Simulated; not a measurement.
Li₂Se (started from an entry of an open crystallographic database), relaxed with r2SCAN. It is cubic, Fm-3m (No. 225); conventional cell a = 5.987 Å, 17.88 Å³ an atom. Around Li lie 4 Se at 2.59 Å; around Se lie 8 Li at 2.59 Å.

The axes x, y and z are those of this cell:
```xyz
3
Lattice="0.0000 2.9935 2.9935 2.9935 0.0000 2.9935 2.9935 2.9935 0.0000" Properties=species:S:1:pos:R:3 pbc="T T T"
Li    1.4967    1.4967    1.4967
Li    4.4902    4.4902    4.4902
Se    0.0000    0.0000    0.0000
```

Unstrained: With PBE the valence top lies at Γ and the conduction bottom at X, 2.974 eV higher; the smallest vertical gap, at Γ, is 3.419 eV. With r2SCAN the valence top lies at Γ and the conduction bottom at X, 3.478 eV higher; the smallest vertical gap, at Γ, is 4.097 eV. With HSE06 the valence top lies at Γ and the conduction bottom at X, 3.816 eV higher; the smallest vertical gap, at Γ, is 4.383 eV. Meshes: PBE 8×8×8, r2SCAN 8×8×8, HSE06 6×6×6. Strains are changes of length per length, and xy shears are angles. After each strain the atoms were relaxed again with r2SCAN within the symmetry that the strain leaves, so tilts or polar shifts that break it weren't tested; points keep the names that they have in the unstrained zone. No spin polarisation and no zero-point or thermal motion.

(1) Estimate what biaxial +5.01 % in x and y, z held does to the gap.

(2) One strain changed the r2SCAN stress by xx +0.04, yy +0.04, zz +0.03, xy +1.07 GPa (compression positive) and the gap by -0.081 eV (PBE), -0.085 eV (r2SCAN), -0.082 eV (HSE06). Which kind of strain was it, and roughly how large?

Answers

(1) PBE: the gap goes from 2.974 to 2.844 eV (-0.130 eV); with r2SCAN the top three valence levels at Γ, degenerate before, become 1+2 from the top over 140 meV. r2SCAN: the gap goes from 3.478 to 3.335 eV (-0.143 eV). HSE06: the gap goes from 3.816 to 3.676 eV (-0.140 eV). The r2SCAN energy rises by 22.7 meV an atom.

(2) Xy shear, engineering strain (angle) -3.57 %. The pattern of the stress gives the kind; the size needs the stiffness, so it is an estimate.

Spin-orbit coupling is left out.

The meshes of the hybrids are coarse, so their gaps aren't converged to the digits shown.

The splittings at Γ are without spin-orbit coupling, which regroups them where it is of like size or larger.

Wall-clock times with 3 atoms in the input: PBE single point (3 runs), 0.63 to 1.6 s each; r2SCAN single point (3 runs), 1.5 to 3.8 s each; HSE06 single point (3 runs), 29 to 54 s each. They ran on 4 threads of Arm Neoverse V2 or Intel Xeon Platinum 8259CL (Skylake/Cascade Lake). Launch command: `dft run input.yaml --threads 4 --pin off --max-ram 5529MiB --backend cpu --events-out ev --progress --plain --runs-dir out`. Each time covers all that its run computed. The hosts were shared with other jobs. The program was a development build.
